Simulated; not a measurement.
**NbRh (Pmma): electronic heat capacity and spin susceptibility from the density of states**

Theory: DFT r2SCAN, scalar-relativistic, plane waves, PAW.

Cutoff 500 eV; k points 10×14×10 on the computed 4-atom cell (Γ-centred); Gaussian smearing, width 0.10 eV; no spin polarisation.

Relaxed cell: Pmma, a = 4.572 Å, b = 2.813 Å, c = 4.891 Å, α = 90.00°, β = 90.00°, γ = 90.00°, 4 atoms in the primitive cell. Whether it is the stable form of this composition wasn't checked.

The density of states at the Fermi level is 3.644 states/eV in the cell of 4 atoms (2 formula units; both spins, tetrahedra on a 15×21×15 mesh).

Problem. What Sommerfeld coefficient and Pauli susceptibility does this give?

Solution. Per formula unit N(E_F) = 1.822 states/eV. γ = (π²/3) k_B² N(E_F) N_A = 2.357 mJ/(mol K²) per state/eV, so γ = 4.3 mJ/(mol K²), a mole of formula units. χ_P = μ_B² N(E_F) N_A = 3.23×10⁻⁵ emu/mol per state/eV gives 5.9×10⁻⁵ emu/mol. This is the bare band result: a measured γ of the same phase is as a rule larger by a factor 1 + λ from phonons and spin fluctuations, the spin part of χ is larger by the Stoner factor, and a measured χ also holds orbital and core terms. N(E_F) at one energy is sensitive to the mesh where the density of states has sharp peaks.

Cost: a run of the r2SCAN single point behind this (4 atoms in its input) needed 4.1 min of wall time on one thread of Arm Neoverse V1, with a peak memory of 1.5 GiB. Command: `dft run input.yaml --threads 1 --pin off --max-ram 2560MiB --backend cpu --events-out ev --progress --plain --runs-dir out`. The host was shared, and the program was a development build.
